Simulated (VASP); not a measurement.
Crystal: InTe.

```
CELL_PARAMETERS angstrom
0.00000 3.08000 3.08000
3.08000 0.00000 3.08000
3.08000 3.08000 0.00000
ATOMIC_POSITIONS crystal
Te 0.50000 0.50000 0.50000
In 0.00000 0.00000 0.00000
```

| Item | Value |
| --- | --- |
| Program | VASP 6.6.1 |
| Task | relaxation of cell and atoms |
| Functional | optPBE-vdW |
| Potentials or basis | VASP PAW PBE potentials, release 64 (Te, In_d) |
| Cutoff | 600 eV |
| k mesh | 8 × 8 × 8 |
| Occupations | fermi-dirac, width 0.05 eV |
| Spin | no spin polarisation |

At the start: pressure 4.1 GPa; volume 29.22 Å³/atom.

Problem. Where does the relaxation end?

Solution. Over 3 steps the energy falls by 31.4 meV/atom and the volume is 31.88 Å³/atom (+9.1 %); space group Fm-3m (No. 225, to 0.05 Å).

The path:
| step | energy change (eV) | largest force (eV/Å) | pressure (GPa) | volume (Å³) |
| --- | --- | --- | --- | --- |
| 1 | 0.0000 | 0.0000 | 4.12 | 58.44 |
| 2 | -0.0601 | 0.0000 | -0.68 | 65.03 |
| 3 | -0.0628 | 0.0000 | 0.02 | 63.76 |

Final structure:
```
Te In
1.0
     0.00000    3.17083    3.17083
     3.17083    0.00000    3.17083
     3.17083    3.17083    0.00000
Te In
1 1
Direct
  0.50000 0.50000 0.50000
  0.00000 0.00000 0.00000
```

Caveat: the PAW data sets were made with another functional, which shifts forces and pressure a little.

Time and hardware: the optPBE-vdW cell relaxation behind this (2 atoms in its input) took 4.3 min on one MPI rank of AMD EPYC 9R45 (Zen 5). Launch command: `mpirun -np 1 vasp_std > vasp.out`. The host was shared, so the time is rough.
